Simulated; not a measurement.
Crystal: MnI2.

```xyz
3
Lattice="4.1600 0.0000 0.0000 -2.0800 3.6027 0.0000 0.0000 0.0000 6.8200" Properties=species:S:1:pos:R:3 pbc="T T T"
I     2.0800    1.2009    5.1150
I     0.0000    2.4018    1.7050
Mn    0.0000    0.0000    0.0000
```

Base run:

* Program: an electronic-structure code
* Functional: r2SCAN
* Potentials or basis: built-in PAW
* Cutoff: 500 eV
* Density cutoff: 2000 eV
* k mesh: 7 × 7 × 4
* Occupations: fermi-dirac, width 0.05 eV
* Spin: collinear spin, ferromagnetic start
* Starting moments: [0.0, 0.0, 4.0] μB

Its results: band gap on the k mesh 2.13 eV, indirect (least direct gap 2.28 eV); pressure -0.6 GPa; net moment 5.00 μB per cell; site moments I +0.08; Mn +4.60 μB; largest force 0.359 eV/Å.

Task: The run is repeated on the same cell with these changes: functional from r2SCAN to LDA; cutoff from 500 eV to 420 eV; density cutoff from 2000 eV to 1680 eV. What comes out?

Result: Band gap on the k mesh 0.89 eV, indirect (least direct gap 1.03 eV); pressure -4.0 GPa; net moment 5.00 μB per cell; site moments I +0.11; Mn +4.45 μB; largest force 0.658 eV/Å.

r2SCAN gives the wider gap, since meta-GGAs in the generalised Kohn-Sham scheme recover part of the derivative discontinuity.

Caveats: spin-orbit coupling is left out, which moves the levels of the heavy elements; the cell's inner coordinates are idealised or old, which leaves forces on the atoms; the PAW data sets come from PBE, with cores solved anew for the run's functional, which leaves a small shift of forces and pressure; the magnetic or orbital state may not be the lowest (some runs).

Not every run made on this cell is shown here.

Wall-clock times with 3 atoms in the input: LDA band structure, 41 s on one thread of Intel Xeon at 2.3 GHz; r2SCAN band structure, 48 s on 2 threads of Intel Xeon at 2.7 GHz. Launch command of the longer: `dft run input.yaml --threads 2 --pin off --max-ram 5632MiB --backend cpu --events-out ev --progress --plain --runs-dir out`. The times give a sense of scale, and aren't a controlled comparison. The hosts were shared with other jobs. The program was a development build.
